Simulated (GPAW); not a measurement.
## HgF2 in GPAW: the effect of strain hydrostatic

Crystal: HgF2.

```
Hg F
1.0
     0.00000    2.65920    2.65920
     2.65920    0.00000    2.65920
     2.65920    2.65920    0.00000
Hg F
1 2
Direct
  0.00000 0.00000 0.00000
  0.75000 0.75000 0.75000
  0.25000 0.25000 0.25000
```

Alike in all runs:

| Property | Result |
| --- | --- |
| Program | GPAW 26.7.0 |
| Task | band structure |
| Functional | PBEsol |
| Potentials or basis | PAW data sets generated in the run's folder for this functional |
| Cutoff | 800 eV |
| Basis | pw |
| k mesh | 8 × 8 × 8 |
| Occupations | fermi-dirac, width 0.05 eV |
| Spin | no spin polarisation |
| Maxiter | 150 |
| Band path | GXWKGLUWLK,UX |
| Band points | 100 |

**Question.** One run gave: gap on the mesh 0.95 eV; pressure 2.4 GPa. Which strain hydrostatic did it use?
A. -0.01
B. -0.02
C. -0.04
D. 0.02
E. 0.01

**Answer.** A.

| strain hydrostatic | gap on the mesh (eV) | pressure (GPa) |
| --- | --- | --- |
| -0.04 | 0.93 | 16.3 |
| -0.02 | 0.94 | 6.3 |
| -0.01 | 0.95 | 2.4 |
| 0 | 0.95 | -1.0 |
| 0.01 | 0.95 | -3.8 |
| 0.02 | 0.95 | -6.2 |
| 0.04 | 0.87 | -9.9 |

Caveats: the density grid can change from cell to cell, which puts small steps into energies and stress; spin-orbit coupling is left out, which moves the levels of the heavy elements.

Run times: 7 timed runs behind this (PBEsol band structure; inputs of 3 atoms) took 72 s to 2.5 min of wall time each (median 2.2 min), on one thread of Intel Xeon Platinum 8259CL (Skylake/Cascade Lake). The hosts were shared, so the times are rough.
